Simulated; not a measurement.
**Si₃N₄, one structure, two calculations**

Cell: a structure deposited in the COD whose atoms were relaxed with PBE, the cell held.

Space group P31c (No. 159); a = 7.7650, c = 5.6275 Å, γ = 120.00°.

```
site  Wyckoff  site symmetry       x       y       z
 Si1       6c              1  0.5119  0.0824  0.1925
 Si7       6c              1  0.1676  0.2536  0.9858
 N13       2a            3..  0.0000  0.0000  0.9867
 N15       2b            3..  0.3333  0.6667  0.6341
 N17       6c              1  0.3442  0.9543  0.9655
 N23       6c              1  0.3187  0.3160  0.2326
```

One atom of each set is listed.

First run. The numbers come from a DFT calculation (PBE, plane waves and PAW, scalar-relativistic, 420 eV cutoff, Γ-centred 4×4×5 k-points, Fermi–Dirac smearing 0.02 eV).

```
site  V_zz (10²¹ V/m²)     η
 Si1              1.55  0.98
 Si7              0.88  0.73
 N13             -5.52  0.00
 N15             -3.81  0.00
 N17             -4.57  0.12
 N23             -4.41  0.11
```

Second run. The same atoms and settings, except that the functional is r2SCAN and the cutoff is 500 eV.

**Question.** Given the first result, estimate the second.

**Answer.** 

```
site   V_zz     η  change of V_zz
 Si1   1.58  0.98           +0.03
 Si7   0.89  0.76           +0.01
 N13  -5.63  0.00           -0.11
 N15  -3.75  0.00           +0.06
 N17  -4.54  0.12           +0.03
 N23  -4.44  0.11           -0.03
```

The largest change of V_zz is on N13, from -5.52 to -5.63. In per cent, |V_zz| changes by +1 to +2 on Si, -2 to +2 on N (all sites that start above 0.5).

The database positions were far from equilibrium, so the relaxed structure may not be the compound's real one.

Time and hardware: of two timed runs behind this (inputs of 28 atoms), the shorter took 48 s of wall time and the longer 79 s, on one thread of Intel Xeon 6975P-C (Granite Rapids). Launch command: `dft run input.yaml --threads 1 --pin off --max-ram 3072MiB --backend cpu --events-out ev --progress --plain --runs-dir out`. The hosts were shared, and the program was a development build.
